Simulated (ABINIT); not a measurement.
# ThTe (Pm-3m) in ABINIT: equation of state

How stiff is ThTe in PBE, and what volume does it want? The cell is scaled to several volumes.

Program: ABINIT 10.8.3 (patched build). These are calculated values, not measurements. Logs are shortened: lines on timing, memory, paths and dates and some standing lists are left out, and cuts for length are marked. The log counts tension as positive stress, the text compression.

## Step 1: The structure

It takes space group Pm-3m (No. 221, cubic). Conventional cell: a = 3.838 Å, b = 3.838 Å, c = 3.838 Å, α = 90.00°, β = 90.00°, γ = 90.00°. Around Th (site symmetry m-3m) lie 8 Te at 3.32 Å. Te (site symmetry m-3m) has 8 Th at 3.32 Å as nearest neighbours.

## Step 2: Equation of state, PBE

The input, run.abi:

```
# Datasets: one volume each
ndtset 6
getwfk -1
scalecart1 3*0.9864848297
scalecart2 3*0.9932883884
scalecart3 3*1.0000000000
scalecart4 3*1.0066227096
scalecart5 3*1.0131594038
scalecart6 3*1.0196128224

# Pseudopotentials
pp_dirpath "./"
pseudos "Th.upf, Te.upf"

# Structure
acell 3.838 3.838 3.838 Angstrom
rprim
     1.0000000000     0.0000000000     0.0000000000
     0.0000000000     1.0000000000     0.0000000000
     0.0000000000     0.0000000000     1.0000000000
ntypat 2
znucl 90 52
natom 2
typat 1 2
xred
     0.5000000000     0.5000000000     0.5000000000
     0.0000000000     0.0000000000     0.0000000000

# Plane-wave basis
ecut 40.0

# k points
kptopt 1
ngkpt 7 7 7
nshiftk 1
shiftk 0.0 0.0 0.0

# Exchange and correlation
ixc 11

# Bands and occupations
nband 26
occopt 3
tsmear 0.05 eV

# SCF cycle
nstep 100
tolvrs 1.0e-10

# Output
iomode 3
prtwf 1
prtden 0
prteig 0
prtebands 0
enunit 2
```

Potentials or basis: PseudoDojo NC SR PBE v0.4.1 standard with unnamed-code NC actinides.

On the command line:

```
abinit run.abi > log 2>&1
```

run.abo:

```text
[... set-up lines left out ...]
 ETOT  1  -278.21147689633    -2.782E+02 4.273E-01 3.509E+01
 ETOT  2  -278.39726898875    -1.858E-01 7.020E-02 2.991E+01
 ETOT  3  -278.40139066789    -4.122E-03 5.039E-02 7.106E+00
 ETOT  4  -278.40259101644    -1.200E-03 4.960E-02 1.600E-01
 ETOT  5  -278.40286631020    -2.753E-04 8.580E-03 6.836E-03
 ETOT  6  -278.40298344628    -1.171E-04 7.726E-03 2.790E-02
 ETOT  7  -278.40304115718    -5.771E-05 9.375E-03 1.134E-02
 ETOT  8  -278.40306957234    -2.842E-05 7.510E-03 5.544E-03
 ETOT  9  -278.40308330992    -1.374E-05 1.128E-02 3.580E-03
 ETOT 10  -278.40309051367    -7.204E-06 6.437E-03 1.672E-03
[... 16 lines left out ...]
 ETOT 27  -278.40309816431    -3.386E-10 3.182E-04 1.220E-08
 ETOT 28  -278.40309816447    -1.594E-10 2.226E-04 3.455E-10
 ETOT 29  -278.40309816457    -1.055E-10 1.946E-04 2.193E-09
 ETOT 30  -278.40309816462    -4.735E-11 2.109E-04 2.434E-09
 ETOT 31  -278.40309816467    -4.695E-11 1.506E-04 3.732E-10
 ETOT 32  -278.40309816467     4.093E-12 2.189E-04 1.710E-10
 ETOT 33  -278.40309816470    -3.973E-11 1.548E-04 4.852E-10
 ETOT 34  -278.40309816469     1.017E-11 2.219E-04 3.721E-10
 ETOT 35  -278.40309816469     7.788E-12 1.555E-04 2.897E-09
 ETOT 36  -278.40309816470    -1.012E-11 2.196E-04 3.545E-11

 At SCF step   36       vres2   =  3.54E-11 < tolvrs=  1.00E-10 =>converged.

 Cartesian components of stress tensor (hartree/bohr^3)
  sigma(1 1)= -1.80224120E-04  sigma(3 2)=  0.00000000E+00
  sigma(2 2)= -1.80224120E-04  sigma(3 1)=  0.00000000E+00
  sigma(3 3)= -1.80224120E-04  sigma(2 1)=  0.00000000E+00

--- !ResultsGS
iteration_state: {dtset: 1, }
comment   : Summary of ground state results
lattice_vectors:
- [  7.1547465,   0.0000000,   0.0000000, ]
- [  0.0000000,   7.1547465,   0.0000000, ]
- [  0.0000000,   0.0000000,   7.1547465, ]
lattice_lengths: [   7.15475,    7.15475,    7.15475, ]
lattice_angles: [ 90.000,  90.000,  90.000, ] # degrees, (23, 13, 12)
lattice_volume:   3.6625431E+02
convergence: {deltae: -1.012E-11, res2:  3.545E-11, residm:  2.196E-04, diffor: null, }
etotal    :  -2.78403098E+02
entropy   :   0.00000000E+00
fermie    :   4.42632179E-01
cartesian_stress_tensor: # hartree/bohr^3
- [ -1.80224120E-04,   0.00000000E+00,   0.00000000E+00, ]
- [  0.00000000E+00,  -1.80224120E-04,   0.00000000E+00, ]
- [  0.00000000E+00,   0.00000000E+00,  -1.80224120E-04, ]
pressure_GPa:   5.3024E+00
xred      :
- [  5.0000E-01,   5.0000E-01,   5.0000E-01, Th]
- [  0.0000E+00,   0.0000E+00,   0.0000E+00, Te]
cartesian_forces: # hartree/bohr
- [ -0.00000000E+00,  -0.00000000E+00,  -0.00000000E+00, ]
- [ -0.00000000E+00,  -0.00000000E+00,  -0.00000000E+00, ]
force_length_stats: {min:   0.00000000E+00, max:   0.00000000E+00, mean:   0.00000000E+00, }
...
[... 922 lines left out ...]
 cartesian forces (eV/Angstrom) at end:
    1     -0.00000000000000    -0.00000000000000    -0.00000000000000
    2     -0.00000000000000    -0.00000000000000    -0.00000000000000
 frms,max,avg= 0.0000000E+00 0.0000000E+00   0.000E+00  0.000E+00  0.000E+00 e/A
 length scales=  7.252768871234  7.252768871234  7.252768871234 bohr
              =  3.838000000000  3.838000000000  3.838000000000 angstroms
 Fermi (or HOMO) energy (hartree) =   0.39223   Average Vxc (hartree)=  -0.41126
 Eigenvalues (hartree) for nkpt=  20  k points:
 kpt#   1, nband= 26, wtk=  0.00292, kpt=  0.0000  0.0000  0.0000 (reduced coord)
  -2.72703   -2.72703   -2.72703   -2.72529   -2.72529   -1.09524   -0.99235   -0.99235
  -0.99235   -0.99224   -0.99224   -0.27156   -0.27156   -0.27156   -0.08557    0.31272
   0.31272    0.31272    0.31696    0.31696    0.42500    0.43172    0.43172    0.43172
   0.44647    0.47678
      occupation numbers for kpt#   1
   2.00000    2.00000    2.00000    2.00000    2.00000    2.00000    2.00000    2.00000
   2.00000    2.00000    2.00000    2.00000    2.00000    2.00000    2.00000    2.00000
   2.00000    2.00000    2.00000    2.00000    0.00000    0.00000    0.00000    0.00000
   0.00000    0.00000
 prteigrs : prtvol=0 or 1, do not print more k-points.

 Fermi (or HOMO) energy (eV) =  10.67321   Average Vxc (eV)= -11.19091
 Eigenvalues (   eV  ) for nkpt=  20  k points:
 kpt#   1, nband= 26, wtk=  0.00292, kpt=  0.0000  0.0000  0.0000 (reduced coord)
 -74.20636  -74.20636  -74.20636  -74.15883  -74.15883  -29.80313  -27.00313  -27.00313
 -27.00313  -27.00026  -27.00026   -7.38954   -7.38954   -7.38954   -2.32846    8.50950
   8.50950    8.50950    8.62482    8.62482   11.56480   11.74768   11.74768   11.74768
  12.14897   12.97378
 prteigrs : prtvol=0 or 1, do not print more k-points.

--- !EnergyTerms
iteration_state     : {dtset: 6, }
comment             : Components of total free energy in Hartree
kinetic             :  1.18663282923635E+02
hartree             :  5.87791386545434E+01
xc                  : -4.26598525338297E+01
Ewald energy        : -1.80132335591538E+02
psp_core            :  8.26526011129216E+00
local_psp           : -1.97368747119151E+02
non_local_psp       : -4.39502948489085E+01
internal            : -2.78403548403957E+02
'-kT*entropy'       : -3.97661459892279E-04
total_energy        : -2.78403946065417E+02
total_energy_eV     : -7.57575730879131E+03
band_energy         : -3.89552289567670E+01
...

 Cartesian components of stress tensor (hartree/bohr^3)
  sigma(1 1)=  1.11326792E-04  sigma(3 2)=  0.00000000E+00
  sigma(2 2)=  1.11326792E-04  sigma(3 1)=  0.00000000E+00
  sigma(3 3)=  1.11326792E-04  sigma(2 1)=  0.00000000E+00

-Cartesian components of stress tensor (GPa)         [Pressure= -3.2753E+00 GPa]
- sigma(1 1)=  3.27534730E+00  sigma(3 2)=  0.00000000E+00
- sigma(2 2)=  3.27534730E+00  sigma(3 1)=  0.00000000E+00
- sigma(3 3)=  3.27534730E+00  sigma(2 1)=  0.00000000E+00

== END DATASET(S) ==============================================================
================================================================================

 -outvars: echo values of variables after computation  --------
            acell      7.2527688712E+00  7.2527688712E+00  7.2527688712E+00 Bohr
           etotal1    -2.7840309816E+02
           etotal2    -2.7840420086E+02
           etotal3    -2.7840478794E+02
           etotal4    -2.7840491102E+02
           etotal5    -2.7840461648E+02
           etotal6    -2.7840394607E+02
            fcart1    -0.0000000000E+00 -0.0000000000E+00 -0.0000000000E+00
                      -0.0000000000E+00 -0.0000000000E+00 -0.0000000000E+00
            fcart2    -0.0000000000E+00 -0.0000000000E+00 -0.0000000000E+00
                      -0.0000000000E+00 -0.0000000000E+00 -0.0000000000E+00
            fcart3    -0.0000000000E+00 -0.0000000000E+00 -0.0000000000E+00
                      -0.0000000000E+00 -0.0000000000E+00 -0.0000000000E+00
            fcart4    -0.0000000000E+00 -0.0000000000E+00 -0.0000000000E+00
                      -0.0000000000E+00 -0.0000000000E+00 -0.0000000000E+00
            fcart5    -0.0000000000E+00 -0.0000000000E+00 -0.0000000000E+00
                      -0.0000000000E+00 -0.0000000000E+00 -0.0000000000E+00
            fcart6    -0.0000000000E+00 -0.0000000000E+00 -0.0000000000E+00
                      -0.0000000000E+00 -0.0000000000E+00 -0.0000000000E+00
            rprim1     9.8648482970E-01  0.0000000000E+00  0.0000000000E+00
                       0.0000000000E+00  9.8648482970E-01  0.0000000000E+00
                       0.0000000000E+00  0.0000000000E+00  9.8648482970E-01
            rprim2     9.9328838840E-01  0.0000000000E+00  0.0000000000E+00
                       0.0000000000E+00  9.9328838840E-01  0.0000000000E+00
                       0.0000000000E+00  0.0000000000E+00  9.9328838840E-01
            rprim3     1.0000000000E+00  0.0000000000E+00  0.0000000000E+00
                       0.0000000000E+00  1.0000000000E+00  0.0000000000E+00
                       0.0000000000E+00  0.0000000000E+00  1.0000000000E+00
            rprim4     1.0066227096E+00  0.0000000000E+00  0.0000000000E+00
                       0.0000000000E+00  1.0066227096E+00  0.0000000000E+00
                       0.0000000000E+00  0.0000000000E+00  1.0066227096E+00
            rprim5     1.0131594038E+00  0.0000000000E+00  0.0000000000E+00
                       0.0000000000E+00  1.0131594038E+00  0.0000000000E+00
                       0.0000000000E+00  0.0000000000E+00  1.0131594038E+00
            rprim6     1.0196128224E+00  0.0000000000E+00  0.0000000000E+00
                       0.0000000000E+00  1.0196128224E+00  0.0000000000E+00
                       0.0000000000E+00  0.0000000000E+00  1.0196128224E+00
           strten1    -1.8022411973E-04 -1.8022411973E-04 -1.8022411973E-04
                       0.0000000000E+00  0.0000000000E+00  0.0000000000E+00
           strten2    -1.0899728174E-04 -1.0899728174E-04 -1.0899728174E-04
                       0.0000000000E+00  0.0000000000E+00  0.0000000000E+00
           strten3    -4.4942230511E-05 -4.4942230511E-05 -4.4942230511E-05
                       0.0000000000E+00  0.0000000000E+00  0.0000000000E+00
           strten4     1.2708089394E-05  1.2708089394E-05  1.2708089394E-05
                       0.0000000000E+00  0.0000000000E+00  0.0000000000E+00
           strten5     6.4604799670E-05  6.4604799670E-05  6.4604799670E-05
                       0.0000000000E+00  0.0000000000E+00  0.0000000000E+00
           strten6     1.1132679194E-04  1.1132679194E-04  1.1132679194E-04
                       0.0000000000E+00  0.0000000000E+00  0.0000000000E+00
           xangst1     1.8930643882E+00  1.8930643882E+00  1.8930643882E+00
                       0.0000000000E+00  0.0000000000E+00  0.0000000000E+00
           xangst2     1.9061204173E+00  1.9061204173E+00  1.9061204173E+00
                       0.0000000000E+00  0.0000000000E+00  0.0000000000E+00
           xangst3     1.9190000000E+00  1.9190000000E+00  1.9190000000E+00
                       0.0000000000E+00  0.0000000000E+00  0.0000000000E+00
           xangst4     1.9317089797E+00  1.9317089797E+00  1.9317089797E+00
                       0.0000000000E+00  0.0000000000E+00  0.0000000000E+00
           xangst5     1.9442528959E+00  1.9442528959E+00  1.9442528959E+00
                       0.0000000000E+00  0.0000000000E+00  0.0000000000E+00
           xangst6     1.9566370062E+00  1.9566370062E+00  1.9566370062E+00
                       0.0000000000E+00  0.0000000000E+00  0.0000000000E+00
             xred      5.0000000000E-01  5.0000000000E-01  5.0000000000E-01
                       0.0000000000E+00  0.0000000000E+00  0.0000000000E+00
 Calculation completed.
```

Wall time 20 min (1 thread of Arm Neoverse V1, shared host); peak memory 0.15 GiB.

Results:

```yaml
Equilibrium_volume: 28.71 Å³/atom
Bulk_modulus: 84 GPa
Pressure_derivative_of_the_bulk_modulus: 4.3
```

Energy against volume, from the lowest point:
| volume (Å³/atom) | energy (meV/atom) |
| --- | --- |
| 27.137 | 24.67 |
| 27.702 | 9.66 |
| 28.267 | 1.67 |
| 28.833 | 0.00 |
| 29.398 | 4.01 |
| 29.963 | 13.13 |

Caveat: pressures at fixed basis lie under the slope of the energies; spin-orbit coupling is left out, which moves the levels of the heavy elements. Zero-point motion and thermal expansion aren't in these numbers.
